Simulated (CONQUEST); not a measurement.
# GaP under changes of volume

One of the cells (20.236 Å³/atom); the others are scaled copies at fixed shape and fractional positions:

```xyz
8
Lattice="3.8417 0.0000 0.0000 0.0000 6.3329 0.0000 0.0000 0.0000 6.6541" Properties=species:S:1:pos:R:3 pbc="T T T"
Ga    0.0000    0.0003    4.4360
Ga    1.9209    0.0003    1.1090
Ga    0.0000    3.1668    2.2180
Ga    1.9209    3.1668    5.5450
P     0.0000    2.3682    4.4360
P     1.9209    2.3682    1.1090
P     0.0000    5.5346    2.2180
P     1.9209    5.5346    5.5450
```

Measurements of this composition are mostly on another form, of space group No. 216.

| Item | Value |
| --- | --- |
| Program | CONQUEST 1.3 |
| Functional | PBE |
| Potentials or basis | PseudoDojo NC PBE, SZP, grid of 36 × 60 × 64 points |
| k mesh | 7 × 4 × 4 |
| Occupations | fermi-dirac, width 0.05 eV |
| Spin | no spin polarisation |

```csv
volume (Å³/atom),energy over the lowest point (meV/atom),pressure (GPa),gap on the mesh (eV),largest force (eV/Å)
19.022,106.73,13.4,1.53,0.060
19.427,75.99,11.1,1.56,0.051
19.831,50.87,8.9,1.51,0.044
20.236,31.17,6.8,1.46,0.037
20.641,?,?,?,?
21.046,6.37,3.2,1.37,0.016
21.450,0.00,1.8,1.32,0.010
```

**Question.** What does the run at 20.641 Å³/atom give?

**Answer.** Energy over the lowest point 16.51 meV/atom; pressure 4.9 GPa; gap on the mesh 1.41 eV; largest force 0.025 eV/Å.

Worked out: A Birch-Murnaghan fit of order 3 (a polynomial in V^(-2/3)) to the other rows has its minimum at 21.95 Å³/atom, just outside them, with B0 = V·E''(V) = 71 GPa and B' = 3.9 at fixed shape and positions, which overstates the stiffness. It gives 16.53 meV/atom at 20.641 Å³/atom, against the run's 16.51, and -dE/dV = 4.9 GPa, against 4.9. A parabola through the other rows of the gap, of slope -2.51 eV per unit of ln V there, gives 1.43 eV, against the run's 1.41.

Energies are extrapolated to zero smearing.

Caveats: the atomic basis is small; an odd mesh through Γ misses points on the zone boundary, where band edges often lie; the basis of atomic orbitals isn't converged, which shifts pressures, moduli and gaps. Spin-orbit coupling on Ga is left out.

Cost: 7 timed runs behind this (PBE equation of state) needed 74 to 82 s of wall time each (median 76 s), on one thread of Intel Xeon Platinum 8259CL (Skylake/Cascade Lake). Launch command: `Conquest`. The hosts were shared with other jobs.
